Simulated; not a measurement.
# NbW: the effect of functional

The system is NbW.

```xyz
2
Lattice="1.6387 -2.3035 0.0000 1.6387 2.3035 0.0000 0.0000 0.0000 4.6590" Properties=species:S:1:pos:R:3 pbc="T T T"
W     1.6387    0.0000    2.3295
Nb    0.0000    0.0000    0.0000
```

The cell comes from a database or a generator and needn't be the stable form of this composition.

The cell isn't the ideal one: volume scaled by 1.04.

Alike in all runs:

| Item | Value |
| --- | --- |
| Program | unnamed code |
| Task | single point |
| Potentials or basis | built-in PAW |
| k mesh | 10 × 10 × 6 |
| Occupations | fermi-dirac, width 0.05 eV |
| Spin | no spin polarisation |

```csv
functional,cutoff,pressure (GPa)
LDA,420 eV (not typed: the program's choice for these potentials),-19.1
PBEsol,420 eV (not typed: the program's choice for these potentials),-14.8
r2SCAN,500 eV (not typed: the program's choice for these potentials),?
```

Task: What does the run with functional r2SCAN give?

Result: Pressure -10.6 GPa.

Caveats: the PAW data sets come from PBE, with cores solved anew for the run's functional, which leaves a small shift of forces and pressure.

Wall times with 2 atoms in the input: LDA single point, 4 s; PBEsol single point, 4.8 s; r2SCAN single point, 8.4 s. They ran on one thread of Intel Xeon at 2.3 GHz. This isn't a like-for-like benchmark. The hosts were shared with other jobs. The program was a development build.
